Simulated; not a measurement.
Runs of the program on TlCl. It takes space group Pm-3m (No. 221, cubic). The conventional cell has a = 3.834 Å, b = 3.834 Å, c = 3.834 Å, α = 90.00°, β = 90.00°, γ = 90.00°. Around Tl (site symmetry m-3m) lie 8 Cl at 3.32 Å. Cl (site symmetry m-3m) is surrounded by 8 Tl at 3.32 Å.

| task | level | potentials or basis | spin | cell | k mesh | cutoff (eV) | smearing | basis error allowed | gap on the mesh (eV) | pressure (GPa) | relaxed volume (Å³/atom) |
| --- | --- | --- | --- | --- | --- | --- | --- | --- | --- | --- | --- |
| Born charges and dielectric tensor | LDA | all-electron PAW datasets made for the crystal | off | as given | 7 × 7 × 7 | 270 | fixed | - | 2.35 | - | - |
| band structure | LDA | all-electron LAPW, relativistic spinors | SOC, no magnetisation | as given | 5 × 5 × 5 | 145 | gaussian 0.05 eV | 0.001 eV/atom | - | -3.4 | - |
| Born charges and dielectric tensor | PBEsol | all-electron PAW datasets made for the crystal | off | as given | 7 × 7 × 7 | 270 | fixed | - | 2.42 | - | - |
| phonons | LDA | all-electron LAPW, scalar-relativistic | off | as given | 5 × 5 × 5 | 155 | fermi-dirac 0.05 eV | 0.001 eV/atom | 2.74 | - | - |
| band structure | PBEsol | all-electron LAPW, scalar-relativistic | off | as given | 7 × 7 × 7 | 145 | fermi-dirac 0.05 eV | 0.001 eV/atom | - | -1.3 | - |
| relaxation of cell and atoms | PBEsol+D3(BJ) | all-electron LAPW, scalar-relativistic | off | relaxed | 7 × 7 × 7 | - | fermi-dirac 0.05 eV | 0.001 eV/atom | 2.28 | 0.0 | 25.47 |
| band structure | BLYP | all-electron LAPW, scalar-relativistic | off | as given | 7 × 7 × 7 | 145 | fermi-dirac 0.05 eV | 0.001 eV/atom | - | 3.6 | - |
| relaxation of cell and atoms | RPBE+D3(BJ) | all-electron LAPW, scalar-relativistic | off | relaxed | 7 × 7 × 7 | - | fermi-dirac 0.05 eV | 0.001 eV/atom | (b) | 0.0 | (a) |
| relaxation of cell and atoms | PBEsol | all-electron LAPW, scalar-relativistic | off | relaxed | 7 × 7 × 7 | - | fermi-dirac 0.05 eV | 0.001 eV/atom | 2.35 | 0.0 | (c) |
| band structure | PBEsol | all-electron LAPW, relativistic spinors | SOC, no magnetisation | as given | 5 × 5 × 5 | 145 | fermi-dirac 0.05 eV | 0.001 eV/atom | - | -1.6 | - |

Estimate the missing entries.

(a) 21.63; (b) 1.98; (c) 26.77.

Caveats: spin-orbit coupling is left out, which as a rule narrows the gap of such compounds by several tenths of an eV (some runs); an odd mesh through Γ misses points on the zone boundary, where band edges often lie (some runs); the program warned that the printed levels may be off, so bands, gaps and densities of states are rough (some runs); spin-orbit coupling is left out, which moves the levels of the heavy elements (some runs); some modes are imaginary (some runs); the volume moved by over 15 % (some runs); the volume moved by -23 % from the deposited cell, more than functionals usually miss (some runs).

A k mesh can miss the band edges, and rows without SOC leave out spin-orbit coupling on Tl.

The runs don't all hold the same shells in valence.

Runs at the PBE level aren't shown here.

Run times: 10 timed runs behind this took 5.7 to 38 s of wall time each (median 15 s), on one thread of Arm Neoverse V2 or Intel Xeon Platinum 8259CL (Skylake/Cascade Lake). Of these: PBEsol band structure (2 atoms), 5.7 s; BLYP band structure (2 atoms), 8.8 s; LDA phonon run, 14 s; PBEsol+D3(BJ) cell relaxation (2 atoms), 15 s; PBEsol band structure with spin-orbit coupling (2 atoms), 37 s; LDA band structure with spin-orbit coupling (2 atoms), 38 s. Launch command: `dft run input.yaml --threads 1 --pin off --max-ram 3072MiB --backend cpu --events-out ev --progress --plain --runs-dir out`. This isn't a like-for-like benchmark. The hosts were shared, and the program was a development build.
